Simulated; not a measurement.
**Ag$_{3}$Sb: computed properties**

All numbers below come from DFT PBEsol, scalar-relativistic, plane waves, PAW.

Settings: cutoff 420 eV, Γ-centred mesh 14×10×8 on the computed 4-atom cell, Gaussian smearing of 0.10 eV; no spin polarisation.

The structure is relaxed at this level of theory with its symmetry kept. Whether it is the stable form of this composition wasn't checked.

```yaml
crystal:
  lattice:
    - [3.22631, 0.00000, 0.00000]
    - [0.00000, 4.66795, 0.00000]
    - [0.00000, 0.00000, 5.00899]
  atoms:
    - { symbol: Ag, position: [0.50000, 0.00000, 0.49521] }
    - { symbol: Ag, position: [0.00000, 0.50000, 0.35230] }
    - { symbol: Ag, position: [0.50000, 0.50000, 0.83401] }
    - { symbol: Sb, position: [0.00000, 0.00000, 0.99849] }
```

| Quantity | Value |
| --- | --- |
| Space group | Pmm2 (No. 25) |
| Volume per atom | 127.3 bohr³ |
| Formation energy from the elements' standard states (uncorrected) | +0.074 eV/atom |
| Kohn–Sham band gap | none (metal) |
| Density of states at the Fermi level | 1.12 states/eV per cell |
| Löwdin character within 0.5 eV of the Fermi level | Sb 5p 40 %, Ag 5s 27 %, Ag 4d 14 %, unprojected 14 % |
| Bader charges (e) | Ag (1 in the cell) -0.07, Ag (1 in the cell) -0.06, Ag (1 in the cell) -0.08, Sb (1 in the cell) 0.20 |

Spin-orbit coupling is left out, which matters for the bands of heavy elements.

Time and hardware: 3 timed runs behind this needed 1.3 s to 9.2 min of wall time each, on 1 to 4 threads of Arm Neoverse N1 (where recorded). Of these: PBEsol single point, 9.2 min on one thread. Launch command of the longest: `dft run input.yaml --threads 1 --pin off --max-ram 2560MiB --backend cpu --events-out ev --progress --plain --runs-dir out`. Some hosts were shared, so the times are rough. The program was a development build.
